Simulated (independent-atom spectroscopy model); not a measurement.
Ion backscattering of HoAg

Material: HoAg, density 9.775 g/cm³ (from a cell in the Crystallography Open Database). Simulated ion backscattering from a thin film (Rutherford cross sections with L'Ecuyer screening, mean atomic weights, no energy loss or resonances); ideal resolution, and atoms about as light as the ion give no peak.

Conditions: 2 MeV ⁴He ions, scattering angle 160°.

```
energy (keV)  assignment  relative intensity  kinematic factor  cross section (b/sr)
        1732          Ag                49.4            0.8659                  3.01
        1820          Ho               100.0            0.9101                  6.09
```

Question: How do the shares of the listed intensity compare with the atomic fractions?

Answer: Ho: 66.9 % of the intensity, 50.0 % of the atoms; Ag: 33.1 % of the intensity, 50.0 % of the atoms. The Rutherford cross section grows roughly as Z².
